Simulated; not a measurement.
# AlCu (Pm-3m): a series of runs, part 2 of 2

## (3) Relaxation of cell and atoms, PBE0

The input, input:

```
crystal:
  lattice:
    - [2.997509, 0.0, 0.0]
    - [0.0, 2.997509, 0.0]
    - [0.0, 0.0, 2.997509]
  atoms:
    - { symbol: Cu, position: [0.5, 0.5, 0.5] }
    - { symbol: Al, position: [0.0, 0.0, 0.0] }
hamiltonian:
  xc: pbe0
  pseudopotentials: { kind: paw }
kpoints:
  mp_grid: { grid: [5, 5, 5] }
scf:
  occupations: { method: fermi_dirac, width: 0.05 }
output:
  forces: true
  stress: true
  eigenvalues: true
relax:
  f_tol: 0.01
  max_steps: 40
  cell: { stress_tol: 0.05 }
```

Potentials or basis: built-in PAW.

Output:

```text
GPUs: using 1 of 1 available (devices: 1).
Engine: dft, x86_64-unknown-linux-gnu
Pseudopotentials: kind: paw
Pseudopotential: Cu, paw, valence charge 19, recommended cutoff 420 eV (normal), Cu.paw
Pseudopotential: Al, paw, valence charge 3, recommended cutoff 420 eV (normal), Al.paw
Functional definition: PBE0
  parameter a = 0.25
  parameter kappa = 0.804
  parameter beta = 0.06672455060314922
  exchange = (1 - a)*pbe_x(kappa = kappa, mu = beta*pi^2/3) + a*exact_x
  correlation = pbe_c(beta = beta)
device memory: the entry about to start is reckoned to put 0.4 GiB on a device that reports 74.9 GiB free (of which the cap on the GPU budget leaves the run 18.0 GiB)
GPU FFT provider: cuFFT
GPU libraries: cuBLAS 13.8.2, cuFFT 12.4.0, cuSOLVER 12.3.4
Crystal: 2 atoms, lattice volume = 26.933 Å³
Basis set: ecut = 420 eV, 515 PW (Γ), exchange–correlation on 48×48×48 points (8 copies of the dense FFT grid, shifted against one another)
Bands: 15, of which v1, the nominal top of the filled ones, is band 11 counted from 1 (10 counted from 0)
Symmetry: 48 space group operations
Space group: Pm-3m (ITA 221), of the structure as read, at distance tolerance 3.0e-5 Å
k-points: 10 of 125
Non-local potential: Cu, projectors of the file, l = 0: 3, l = 1: 2, l = 2: 3, l = 3: 1
Non-local potential: Al, projectors of the file, l = 0: 2, l = 1: 2, l = 2: 1
PAW form: soft (Blöchl's): semilocal exchange-correlation on the pseudo side does not see the compensation charge
PAW frozen core: Cu, regenerated for the run's functional, and the local potential with it (the file was generated under x = pbe(κ = 0.804, μ = 0.2195149727645171), c = pbe(β = 0.06672455060314922))
PAW frozen core: Al, regenerated for the run's functional, and the local potential with it (the file was generated under x = pbe(κ = 0.804, μ = 0.2195149727645171), c = pbe(β = 0.06672455060314922))
PAW one-centre angular grid: Cu, 590 points (default); XC on 64 Gauss nodes
PAW one-centre angular grid: Al, 110 points (default); XC on 64 Gauss nodes
Initial density: superposition of atomic densities (neutral atoms: chi_scale 0, normalization atom), corrected by the library's trained network
Initial wavefunctions: pseudopotential atomic-orbital guess
GPU buffer pool allocated for 13824 grid points (all kernels)
GPU transforms: local potential and band sums: pruned to the plane-wave sphere, on 24×24×24
Functional: x = pbe(κ = 0.804, μ = 0.2195149727645171), c = pbe(β = 0.06672455060314922), warm-up for x = 0.75 pbe(κ = 0.804, μ = 0.2195149727645171) + 0.25 exact, c = pbe(β = 0.06672455060314922)
SCF iter   1: F=—  HF=-7162.862769 eV  |F-HF|=—  |Δ(HF+E_count)|=         —  Δρ=2.82e-3  dr2=2.01e-3  ethr=1.77e-3  ⟨swp⟩=6.9  Hψ=679  notcnv=0
preconditioner: auto → none  [insulator: Δε(μ)=0.167 eV  Ē_g=9.729 eV  σ=0.050 eV  W_gap=0.63  n_scr=6 (ndim 8)  ℏωp=26.8 eV  f_vac=0.000  D(μ)=2.14/eV (n_scr^D=26)]
SCF iter   2: F=—  HF=-7162.862523 eV  |F-HF|=—  |Δ(HF+E_count)|=   2.46e-4  Δρ=1.38e-3  dr2=3.42e-4  ethr=9.12e-6  ⟨swp⟩=4.4  Hψ=349  notcnv=0  defer=6
iter 3 solved again at ethr=2.89e-8 eV; its pass at ethr=1.56e-6 eV (dr2=6.36e-6 eV) is discarded
SCF iter   3: F=—  HF=-7162.862511 eV  |F-HF|=—  |Δ(HF+E_count)|=   1.26e-5  Δρ=1.68e-4  dr2=5.64e-6  ethr=2.89e-8  ⟨swp⟩=3.9  Hψ=644  notcnv=0
eigensolver tolerance schedule: the retry pair's looser diagonalisation over-reported the residual by 0.13 of it (diagonalisation noise at 0.13 of the residual, at the tolerance the schedule requests for it); recorded, not acted on — ethr = c·dr2/N_el stays at c = 1.0e-1
SCF iter   4: F=—  HF=-7162.862510 eV  |F-HF|=—  |Δ(HF+E_count)|=   4.20e-7  Δρ=7.08e-5  dr2=7.69e-7  ethr=2.56e-8  ⟨swp⟩=3.0  Hψ=313  notcnv=0
SCF iter   5: F=—  HF=-7162.862510 eV  |F-HF|=—  |Δ(HF+E_count)|=   1.79e-7  Δρ=7.33e-6  dr2=9.88e-9  ethr=3.50e-9  ⟨swp⟩=3.0  Hψ=305  notcnv=0
SCF iter   6: F=—  HF=-7162.862510 eV  |F-HF|=—  |Δ(HF+E_count)|=   6.29e-9  Δρ=1.41e-6  dr2=2.39e-10  ethr=4.49e-11  ⟨swp⟩=3.9  Hψ=350  notcnv=0
SCF iter   7: F=—  HF=-7162.862510 eV  |F-HF|=—  |Δ(HF+E_count)|=  1.16e-10  Δρ=2.35e-7  dr2=5.73e-12  ethr=1.09e-12  ⟨swp⟩=3.2  Hψ=298  notcnv=0
[... 354 lines left out ...]
Frozen-core exchange: fock
SCF iter   1: F=—  HF=-7162.413567 eV  |F-HF|=—  |Δ(HF+E_count)|=         —  Δρ=4.28e-6  dr2=2.72e-9  ethr=1.19e-9  ⟨swp⟩=10.3  Hψ=542  notcnv=0
preconditioner: auto → none  [insulator: Δε(μ)=0.602 eV  Ē_g=11.943 eV  σ=0.050 eV  W_gap=0.96  n_scr=6 (ndim 8)  ℏωp=26.3 eV  f_vac=0.000  D(μ)=0.31/eV (n_scr^D=0)]
SCF iter   2: F=—  HF=-7162.413567 eV  |F-HF|=—  |Δ(HF+E_count)|=  5.29e-10  Δρ=5.28e-6  dr2=5.17e-9  ethr=1.19e-11  ⟨swp⟩=6.2  Hψ=577  notcnv=0  defer=8
SCF iter   3: F=—  HF=-7162.413567 eV  |F-HF|=—  |Δ(HF+E_count)|=  9.77e-10  Δρ=7.86e-7  dr2=6.64e-11  ethr=1.19e-11  ⟨swp⟩=5.0  Hψ=416  notcnv=0  defer=9
SCF iter   4: F=—  HF=-7162.413567 eV  |F-HF|=—  |Δ(HF+E_count)|=  6.37e-12  Δρ=3.11e-7  dr2=2.42e-11  ethr=1.00e-12  ⟨swp⟩=3.2  Hψ=273  notcnv=0
SCF iter   5: F=-7162.413567 eV  HF=-7162.413567 eV  |F-HF|=1.82e-12  |Δ(HF+E_count)|=  5.46e-12  Δρ=6.36e-8  dr2=2.57e-13  ethr=1.00e-12  ⟨swp⟩=2.0  Hψ=258  notcnv=0
SCF 21 converged in 5 iterations: F = -7162.413567 eV  dr2 = 2.57e-13
  Residual-converged pass: ⟨swp⟩=4.0  Hψ=434  notcnv=0  max |occ|·‖R‖ = 8.3e-9 eV (tolerance 1.0e-8 eV)  dr2=3.38e-13  dr2_onsite=8.91e-14  max |Δocc| = 3.2e-16
hybrid outer 2: dexx = +4.612e-10 eV, tail = 1.91e-11 eV, Δε = 1.10e-4 eV (about 3.14e-6 eV left of the loop's levels)
relax step   6: F+E_penalty+E_count = -7162.41356725 eV  Δ(F+E_penalty+E_count) = -9.632e-4 eV  max|allowed force component| = 2.757e-25 eV/Å  Δτ_max = 0.0000 Å  P = -0.014 GPa  Ω = 27.826 Å³  stress off target by 1.37e-2 GPa  SCF on the basis re-selected at this cell (its energy is not comparable with the rows above)  (12 SCF iters)
basis re-selected at this cell: Δ(F+E_penalty+E_count) = -9.632e-4 eV, ΔP = -0.016 GPa vs the last step (what re-selecting the basis moved, of the pressure what is left beyond the Pulay correction that the steps carried, after the strain that the cell walked since its last selection, with what the two solves' SCF thresholds leave and, on support functions, any second-order correction that the steps lacked; it is no measure of the basis error at this ecutwfc). This SCF's stress stands 1.37e-2 GPa from its target on what of the cell is left free (relax.cell.stress_tol is 5.00e-2 GPa) and its largest allowed force component is 2.76e-25 eV/Å (relax.f_tol is 1.00e-2 eV/Å): within both
hybrid SCF converged: 2 outer / 12 inner (+0 warm-up), last move |dexx| = 4.61e-10 eV, tail = 1.91e-11 eV
Stability not checked: this state was not tested for a lower state beside it, because the functional holds exact exchange (a hybrid, or Hartree-Fock), whose exchange loop this test does not read (fock_operator; see scf.lower_state_search)
Free energy (F): -7162.413567 eV
Frozen-core exchange: fock
Harris-Foulkes:  -7162.413567 eV  (|F-HF|=1.82e-12)
Internal energy: -7162.410231 eV  (E = F + TS)
E sigma→0 (E₀):  -7162.411899 eV
Entropy (-TS):   -0.003336 eV (-1.668 meV/atom)
Fermi energy:    12.334976 eV
--- Per-component energies (eV) ---
  E_band       = -504.118793
  E_kinetic    = 324.021685
  E_local      = -5293.841816  (includes V_loc(G=0)·N_el)
  E_nonlocal   = 408.981139
  E_hartree    = 2376.772844
  E_xc         = -99.947626
  E_vxc        = -111.742553  (∫ρ·V_xc dr)
  E_exx        = -121.310874  (= α·E_x^exact, valence–valence)
  E_paw        = -2045.306898  (= ΣΔE_a)
  E_vpaw       = -342.461501  (= ΣTr[D̂ρ^β])
  E_aug_tail   = 0.000264  (compensation charges beyond the density's cutoff)
  E_ewald      = -2711.499842
  E_core_change = -0.279107  (= ΣΔE_core)
  E_smearing   = -0.003336  (= −TS)
  E_closure    = -0.000000  (closes the sum)
  Σ components = -7162.413567   (vs F -7162.413567, Δ=9.09e-13)
--- Forces (eV/Å), atoms counted from 1 ---
  atom   1  Cu     0.00000000    -0.00000000     0.00000000
  atom   2  Al     0.00000000     0.00000000    -0.00000000
  max |Σ_I F_I| component: 5.51e-25 eV/Å
--- Stress (GPa, compression-positive) ---
       -0.013720       0.000000       0.000000
        0.000000      -0.013720      -0.000000
        0.000000       0.000000      -0.013720
  P = ⅓ Tr σ = -0.0137 GPa (-0.137 kbar)
--- Band table (eV; the first three rows and the last of 10) ---
  k-point 0: bands = ["-107.6548", "-63.4193", "-63.4193", "-63.4193", "-0.6319", "5.9283", "5.9283", "7.0685", "7.0685", "7.0685", "17.2387", "17.2387", "17.2387", "19.7151", "19.7151"]
  k-point 1: bands = ["-107.6547", "-63.4218", "-63.4192", "-63.4192", "0.1090", "5.9551", "6.0141", "6.9005", "6.9005", "7.0851", "12.7805", "18.0677", "18.0677", "19.9497", "22.2581"]
  k-point 2: bands = ["-107.6545", "-63.4254", "-63.4188", "-63.4188", "2.2354", "5.1157", "6.1570", "6.6479", "6.6479", "7.1120", "8.3594", "20.3062", "20.3062", "20.4829", "23.6369"]
  k-point 9: bands = ["-107.6538", "-63.4255", "-63.4255", "-63.4253", "5.2288", "5.6685", "5.6685", "7.1802", "7.1802", "9.5909", "13.0390", "13.0390", "14.5339", "16.8614", "16.8614"]
--- Relaxed structure (5 steps of the walk, 5 accepted, 1 SCFs on fresh bases) ---
  F+E_penalty+E_count = -7162.41356725 eV   max|allowed force component| = 2.757e-25 eV/Å   (the final SCF, on the basis selected at the relaxed cell)
  cell:  # Å, volume = 27.8257 Å³
    - [3.0302739133059666, -1.765435782354966e-33, -2.5679065925163143e-34]
    - [-1.829633447167874e-33, 3.0302739133059666, 0.0]
    - [4.49383653690355e-34, 0.0, 3.0302739133059666]
  atoms:
    - { symbol: Cu, position: [0.5, 0.5, 0.5] }
    - { symbol: Al, position: [-3.3464070090843603e-35, 3.3464070099667435e-36, 2.6771256074031575e-36] }
```

Wall time 44 s (1 × NVIDIA H100 80GB HBM3 with 2 threads of AMD EPYC 7R13 (Zen 3), shared host); peak memory 1.7 GiB.

Results:

* Free energy: -7162.4136 eV
* Relaxed volume: 13.91 Å³/atom
* Relaxed cell: a = 3.030 Å, b = 3.030 Å, c = 3.030 Å, α = 90.00°, β = 90.00°, γ = 90.00°
* Space group after relaxing (to 0.05 Å): Pm-3m (No. 221)
* Energy gained by relaxing: 10.3 meV/atom
* Ionic steps: 6
* Pressure after relaxing: 0.0 GPa
* Band gap on the k mesh: none (metal or under the smearing width)

The path:
```
step  energy change (eV)  largest force (eV/Å)  volume (Å³)
   1              0.0000                0.0000        26.93
   2             -0.0179                0.0000        27.38
   3             -0.0185                0.0000        28.11
   4             -0.0196                0.0000        27.87
   5             -0.0197                0.0000        27.83
   6             -0.0207                0.0000        27.83
```

Final structure:
```
Cu Al
1.0
     3.03027    0.00000    0.00000
     0.00000    3.03027    0.00000
     0.00000    0.00000    3.03027
Cu Al
1 1
Direct
  0.50000 0.50000 0.50000
  0.00000 0.00000 0.00000
```

Levels at points of the mesh, in eV from the Fermi level:
| k point | band 8 | band 9 | band 10 | band 11 | band 12 | band 13 |
| --- | --- | --- | --- | --- | --- | --- |
| (0.00, 0.00, 0.00) | -5.27 | -5.27 | -5.27 | 4.90 | 4.90 | 4.90 |

Caveat: the k mesh is coarse (spacing up to 0.42 Å⁻¹), so the values aren't converged, least of all with exact exchange; the plane-wave basis is chosen anew once the cell has moved, so the energies of steps on either side of that aren't comparable; the PAW data sets come from PBE, with cores solved anew for the run's functional, which leaves a small shift of forces and pressure.

## (4) Single point, PBEsol0

input: that of step 3 with these lines changed.

```diff
@@ -9,3 +9,3 @@
 hamiltonian:
-  xc: pbe0
+  xc: { exchange: pbesol, correlation: pbesol, exx: { coeff: 0.25 } }
   pseudopotentials: { kind: paw }
@@ -19,5 +19 @@
   eigenvalues: true
-relax:
-  f_tol: 0.01
-  max_steps: 40
-  cell: { stress_tol: 0.05 }
```

Wall time 12 s (1 × NVIDIA H100 80GB HBM3 with 2 threads of AMD EPYC 7R13 (Zen 3), shared host); peak memory 1.6 GiB.

The run converged. Its results:

```yaml
Free_energy: -7127.1983 eV
Pressure: -0.4 GPa
Band_gap_on_the_k_mesh: none (metal or under the smearing width)
```

Levels at points of the mesh, in eV from the Fermi level:
| k point | band 9 | band 10 | band 11 | band 12 | band 13 | band 14 |
| --- | --- | --- | --- | --- | --- | --- |
| (0.00, 0.00, 0.00) | -5.50 | -5.50 | 4.82 | 4.82 | 4.82 | 7.32 |

Caveat: the k mesh is coarse (spacing up to 0.42 Å⁻¹), so the values aren't converged, least of all with exact exchange; the PAW data sets come from PBE, with cores solved anew for the run's functional, which leaves a small shift of forces and pressure; the thresholds are loose for stress.

## (5) Relaxation of cell and atoms, PBEsol0

input: that of step 4 with these lines changed.

```diff
@@ -19 +19,5 @@
   eigenvalues: true
+relax:
+  f_tol: 0.01
+  max_steps: 40
+  cell: { stress_tol: 0.05 }
```

Run time: 22 s. Hardware: 1 × NVIDIA H100 80GB HBM3 with 2 threads of AMD EPYC 7R13 (Zen 3), shared host; peak memory 1.6 GiB.

Results (log left out):

```
Free energy                            : -7127.1983 eV
Relaxed volume                         : 13.42 Å³/atom
Relaxed cell                           : a = 2.994 Å, b = 2.994 Å, c = 2.994 Å, α = 90.00°, β = 90.00°, γ = 90.00°
Space group after relaxing (to 0.05 Å) : Pm-3m (No. 221)
Energy gained by relaxing              : 0.0 meV/atom
Ionic steps                            : 4
Pressure after relaxing                : 0.0 GPa
Band gap on the k mesh                 : none (metal or under the smearing width)
```

Final structure:
```xyz
2
Lattice="2.9943 0.0000 0.0000 0.0000 2.9943 0.0000 0.0000 0.0000 2.9943" Properties=species:S:1:pos:R:3 pbc="T T T"
Cu    1.4972    1.4972    1.4972
Al    0.0000    0.0000    0.0000
```

Levels at points of the mesh, in eV from the Fermi level:
| k point | band 9 | band 10 | band 11 | band 12 | band 13 | band 14 |
| --- | --- | --- | --- | --- | --- | --- |
| (0.00, 0.00, 0.00) | -5.52 | -5.52 | 4.82 | 4.82 | 4.82 | 7.32 |

Caveat: the k mesh is coarse (spacing up to 0.42 Å⁻¹), so the values aren't converged, least of all with exact exchange; the plane-wave basis is chosen anew once the cell has moved, so the energies of steps on either side of that aren't comparable; the PAW data sets come from PBE, with cores solved anew for the run's functional, which leaves a small shift of forces and pressure.

## (6) The runs side by side

```csv
task,level,cell,gap on the mesh (eV),pressure (GPa),relaxed volume (Å³/atom)
single point,PBE0,as given,none,2.7,-
relaxation of cell and atoms,PBE0,relaxed,none,0.0,13.91
single point,PBEsol0,as given,none,-0.4,-
relaxation of cell and atoms,PBEsol0,relaxed,none,0.0,13.42
```

Alike in all rows: potentials or basis built-in PAW; no spin polarisation; k mesh 5 × 5 × 5; cutoff (eV) 420; smearing fermi-dirac 0.05 eV; the mesh is coarse, so values aren't converged.

Caveats: all runs use coarse meshes; the PAW data sets come from PBE, with cores solved anew for the run's functional, which leaves a small shift of forces and pressure; the thresholds are loose for stress (some runs); the plane-wave basis is chosen anew once the cell has moved, so the energies of steps on either side of that aren't comparable (some runs).

Absolute energies hang on the potentials; compare differences alone.
